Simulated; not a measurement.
# What a trial cell of LiNbO2 relaxes into

Method: DFT PBE, scalar-relativistic, plane waves, PAW. Cutoff 420 eV, Gaussian smearing, Γ-centred meshes. Cell and atoms relax first on a coarse mesh and then on a finer one. In between, the cell is made exact in the group found at 0.06 Å. In metals the finer mesh still leaves noise of several meV/atom or more. The steps can't lower the symmetry of their start. No spin polarisation.

The cell of LiNbO2 is invented: random cell by space group and Wyckoff sites (Fmmm, No. 69). The dimensions are guesses.

```cif
data_structure
_symmetry_space_group_name_H-M 'P 1'
_symmetry_Int_Tables_number 1
_cell_length_a 4.8932
_cell_length_b 4.2441
_cell_length_c 4.0765
_cell_angle_alpha 72.009
_cell_angle_beta 55.583
_cell_angle_gamma 52.407
_cell_volume 55.25
loop_
_atom_site_label
_atom_site_type_symbol
_atom_site_fract_x
_atom_site_fract_y
_atom_site_fract_z
_atom_site_occupancy
Li1 Li 0.50000 0.50000 0.50000 1
Nb1 Nb 0.00000 0.00000 0.00000 1
O1 O 0.50000 0.50000 0.00000 1
O2 O 0.00000 0.00000 0.50000 1
```

Energies over the elements count from the elements' standard structures at the same level (O₂ as a molecule), with no fitted energy shifts.

**Question.** What does it relax into?

**Answer.** The symmetry goes from Fmmm (No. 69) to I4/mmm (No. 139). The volume per atom grows by 5.3 %, from 13.8 to 14.5 Å³. The shortest distance goes from 2.04 Å (Li–O and Nb–O) to 2.00 Å (Li–O and Nb–O). The energy falls by about 0.67 eV/atom (the start's value is from the coarse mesh). The end is written in a standard setting, so origin, axes and order of atoms can differ from the start's. Conventional cell: a = 3.993 Å, c = 7.298 Å. Around Li lie 4 O at 2.00 Å and 4 Nb at 2.82 Å; around Nb lie 4 O at 2.00 Å and 4 Li at 2.82 Å; O is surrounded by 2 Li at 2.00 Å and 2 Nb at 2.00 Å.

```
CELL_PARAMETERS angstrom
-1.99636 1.99636 3.64894
1.99636 -1.99636 3.64894
1.99636 1.99636 -3.64894
ATOMIC_POSITIONS crystal
Li 0.50000 0.50000 0.00000
Nb 0.00000 0.00000 0.00000
O 0.00000 0.50000 0.50000
O 0.50000 0.00000 0.50000
```

**Question.** Give its energy and gap.

**Answer.** The energy over the elements is −1.78 eV/atom. The gap on the 16×16×16 mesh of the 4-atom cell is 0 eV (a metal).

The last run used Gaussian smearing of 0.10 eV. The cell is a metal run without spin; a magnetic state may lie lower. A structure relaxed within its symmetry needn't be a true minimum. In all, the 3 runs took 2.6 min on 1 thread of Arm Neoverse V2 (shared host). Another cell of LiNbO2 relaxed alike, in P6_3/mmc (a cell as deposited in COD), lies 0.61 eV/atom lower, so this cell isn't the stable form at this level.
